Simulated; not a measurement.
# TiRh: the cost of one run

Computed with an electronic-structure code (DFT PBE, scalar-relativistic, plane waves, PAW, unless a step's input says otherwise).

## 1. The structure to begin with

It takes space group Pm-3m (No. 221, cubic). The conventional cell has a = 3.110 Å, b = 3.110 Å, c = 3.110 Å, α = 90.00°, β = 90.00°, γ = 90.00°. Ti (site symmetry m-3m) is surrounded by 8 Rh at 2.69 Å. Around Rh (site symmetry m-3m) lie 8 Ti at 2.69 Å.

Structure file:

```
Ti Rh
1.0
     3.10952    0.00000    0.00000
     0.00000    3.10952    0.00000
     0.00000    0.00000    3.10952
Ti Rh
1 1
Direct
  0.50000 0.50000 0.50000
  0.00000 0.00000 0.00000
```

It goes back to an entry of the Materials Project, which need not be the stable form.

It is the result of an earlier relaxation at this level (volume 15.03 Å³/atom; gap on the mesh: none (metal)).

## 2. What is varied

The energy is mapped over a normal mode and a strain (zone-centre modes of the cell shown) (x along [1 0 0], y along [0 1 0], z along [0 0 1] of the conventional cell).

The axes are (1) amplitude of mode 4 (180 cm⁻¹), largest displacement in the unstrained cell: 7 values from −0.27 Å; (2) equal normal strain along x and y: 7 values from −4.00 %.

Nothing else is relaxed (the pattern is fixed in fractional coordinates). Energies count from the relaxed high-symmetry cell. Points are written as (first, second).

The modes come from a phonon run on the reference cell, made beforehand.

The patterns, per unit of each coordinate (Å):

| atom | x1 | y1 | z1 |
| --- | --- | --- | --- |
| Ti1 | 1.000 | 0.000 | 0.000 |
| Rh2 | -0.465 | 0.000 | 0.000 |

## 3. Grid point (−0.27 Å, −4.00 %)

The input, input.yaml:

```yaml
crystal:
  lattice:
    - [2.9851348565, 0.0, 0.0]
    - [0.0, 2.9851348565, 0.0]
    - [0.0, 0.0, 3.1095154755]
  atoms:
    - { symbol: Ti, position: [0.4134913455, 0.5, 0.5] }
    - { symbol: Rh, position: [0.0402399285, 0.0, 0.0] }
basis:
  ecutwfc: 520.0
kpoints:
  mp_grid: { grid: [14, 14, 14] }
hamiltonian:
  xc: pbe
scf:
  occupations: { method: gaussian, width: 0.15 }
output:
  forces: true
  stress: true
  eigenvalues: true
```

Run with:

```console
$ dft run input.yaml --threads 1 --pin off --max-ram 2048MiB --backend cpu --events-out ev --progress --plain --runs-dir out
```

Q: Estimate wall time and peak memory on 1 thread of Arm Neoverse V1, shared host.

About 36 s, with a peak of 0.63 GiB.
